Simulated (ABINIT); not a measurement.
BaH2: single point with PBEsol

The system is BaH2.

```xyz
6
Lattice="4.4620 0.0000 0.0000 -2.2310 3.8642 0.0000 0.0000 0.0000 6.0553" Properties=species:S:1:pos:R:3 pbc="T T T"
Ba    0.0000    2.5762    1.5138
Ba    2.2310    1.2881    4.5415
H     0.0000    0.0000    0.0000
H     0.0000    0.0000    3.0276
H     2.2310    1.2881    1.5138
H     0.0000    2.5762    4.5415
```

The cell comes from a database or a generator and needn't be the stable form of this composition.

* Program: ABINIT 10.8.3 (patched build)
* Task: single point
* Functional: PBEsol
* Potentials or basis: JTH PAW PBE v2.0
* Cutoff: 816 eV
* k mesh: 6 × 6 × 4
* Occupations: fermi-dirac, width 0.05 eV
* Spin: no spin polarisation

```json
{
 "Pressure": "-1.8 GPa",
 "Band gap on the k mesh": "1.44 eV, indirect (least direct gap 2.51 eV)",
 "Valence electrons inside the program's atomic spheres": "Ba 6.48; H 0.39, 0.42"
}
```

Levels at points of the mesh, in eV from the valence-band top:
```tsv
k point	band 8	band 9	band 10	band 11	band 12	band 13	band 14	band 15	band 16
(0.00, 0.00, 0.00)	-11.84	-4.38	-2.99	-0.54	0.00	2.70	2.70	3.70	3.71
(0.50, 0.00, 0.00)	-11.89	-2.59	-2.29	-1.70	-1.61	2.48	3.74	3.77	5.10
(0.00, 0.00, 0.50)	-12.01	-3.32	-3.32	-0.46	-0.46	2.54	2.54	2.54	2.54
(0.50, 0.00, 0.50)	-12.00	-2.33	-2.33	-1.40	-1.40	2.27	2.27	3.82	3.82
```

Wall time 76 s on 1 thread of Arm Neoverse V1, with other jobs on the host, peak memory 0.24 GiB.

Caveat: this set's barium file shifts pressures by 1.5 GPa and gaps by 0.1 eV against other sets; the PAW data sets were made with another functional, which shifts forces and pressure a little; spin-orbit coupling is left out, which moves the levels of the heavy elements. A k mesh can miss the band edges.
